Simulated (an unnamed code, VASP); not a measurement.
# One calculation of CaS, two programs

Contents of INCAR:

```
SYSTEM = CaS
PREC = Accurate
ENCUT = 520
EDIFF = 1E-6
ISMEAR = 0
SIGMA = 0.05
LREAL = .FALSE.
LASPH = .TRUE.
NELM = 100
ALGO = Normal
ISIF = 2
LWAVE = .FALSE.
LCHARG = .FALSE.
GGA = PS
NBANDS = 15
```

The input KPOINTS:

```
regular mesh
0
G
  8 8 8
  0 0 0
```

The input POSCAR:

```
CaS
1.0
    0.0000000000      2.9851500000      2.7008500000
    2.9851500000      0.0000000000      2.7008500000
    2.9851500000      2.9851500000      0.0000000000
Ca S
1 1
Direct
    0.0000000000      0.0000000000      0.0000000000
    0.5000000000      0.5000000000      0.5000000000
```

Input for the unnamed code:

```yaml
crystal:
  lattice:
    - [0.0, 2.98515, 2.70085]
    - [2.98515, 0.0, 2.70085]
    - [2.98515, 2.98515, 0.0]
  atoms:
    - { symbol: Ca, position: [0.0, 0.0, 0.0] }
    - { symbol: S, position: [0.5, 0.5, 0.5] }
basis:
  ecutwfc: 420
kpoints:
  mp_grid: { grid: [8, 8, 8] }
hamiltonian:
  xc: pbesol
scf:
  occupations: { method: gaussian, width: 0.05 }
output:
  forces: true
  stress: true
  eigenvalues: true
```

Change from the starting cell: strain +0.050 along x and y, -0.050 along z, atoms carried along.

Alike in both runs: task single point; functional PBEsol; k mesh 8 × 8 × 8; occupations gaussian, width 0.05 eV; no spin polarisation.

|  | VASP | unnamed code |
| --- | --- | --- |
| version | VASP 6.6.1 | unnamed code |
| potentials or method | VASP PAW PBE potentials, release 64 (Ca_sv, S) | scalar-relativistic, plane waves, PAW |
| plane-wave cutoff (eV) | 520 | 420 |
| valence electrons in the cell | 16 | 16 |

The unnamed code gave:

- gap on the k mesh at the Fermi level (eV): 2.25
- least direct gap on the mesh (eV): 2.98
- pressure (GPa): -2.6
- largest component of the traceless stress (GPa): 6.60

Question: Which values does VASP return?

Answer: gap on the k mesh at the Fermi level (eV): 2.24; least direct gap on the mesh (eV): 2.98; pressure (GPa): -2.4; largest component of the traceless stress (GPa): 6.72.

Caveats: the PAW data sets were made with another functional, which shifts forces and pressure a little (VASP). A k mesh can miss the band edges.

How long it took:

- unnamed code: 3.7 s of wall time on 1 thread of an Arm Neoverse N1, started by `dft run input.yaml --threads 1 --pin off --max-ram 1228MiB --backend cpu --events-out ev --progress --plain --runs-dir out`.

Each run was timed once on a host shared with other jobs, which can slow it. A time includes anything else that the run computed. The unnamed code was a development build. These times show the scale of the cost.
